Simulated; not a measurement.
# CdAg2GeS4 — Ge-73 NMR of the central transition

Cell: a Materials Project structure (computed, not necessarily an observed phase), taken as it stands.

Space group Pmn2_1 (No. 31); a = 7.7880, b = 7.0445, c = 6.6362 Å.

```
site  Wyckoff  site symmetry       x       y       z
  Cd       2a            m..  0.0000  0.1445  0.0158
  Ag       4b              1  0.2430  0.3238  0.4947
  Ge       2a            m..  0.5000  0.1737  0.0121
  S9       2a            m..  0.0000  0.8199  0.1766
 S10       4b              1  0.7685  0.6663  0.6191
 S11       2a            m..  0.0000  0.1212  0.6310
```

One atom of each set is listed.

Method: Kohn–Sham DFT, r2SCAN, plane waves and PAW, scalar-relativistic, 500 eV cutoff, Γ-centred 4×4×4 k-points, Fermi–Dirac smearing 0.02 eV.

Ge-73 has I = 9/2 and Q = -196.0 mb (Pyykkö 2018); at 7.05 T its Larmor frequency is ν₀ = 10.5 MHz. Only the quadrupole interaction is simulated: positions count from each site's isotropic chemical shift, and shift anisotropy, dipolar and J coupling are left out.

(1) Simulate the second-order pattern (static powder, Gaussian broadening 0.5 kHz) of site Ge (4 S at 2.22–2.24 Å).

## Answers

(1) The calculation gives C_Q = -3.10 MHz and η = 0.65, so ν_Q = 0.129 MHz and the centre of gravity lies at -138 ppm (-1.45 kHz).

(offset (kHz), height): (-7.63, 0), (-7.25, 5), (-6.87, 25), (-6.49, 37), (-6.11, 39), (-5.73, 40), (-5.35, 42), (-4.96, 44), (-4.58, 46), (-4.20, 48), (-3.82, 51), (-3.44, 54), (-3.06, 58), (-2.68, 63), (-2.30, 70), (-1.92, 83), (-1.54, 100), (-1.16, 93), (-0.78, 82), (-0.40, 79), (-0.02, 79), (0.37, 77), (0.75, 80), (1.13, 99), (1.51, 76), (1.89, 47), (2.27, 40), (2.65, 37), (3.03, 34), (3.41, 22), (3.79, 4), (4.17, 0)

The run behind this (16 atoms in its input) needed 4.6 min on one thread of Arm Neoverse V2. The command was `dft run input.yaml --threads 1 --pin off --max-ram 2560MiB --backend cpu --events-out ev --progress --plain --runs-dir out`. The host was shared with other jobs. The program was a development build.
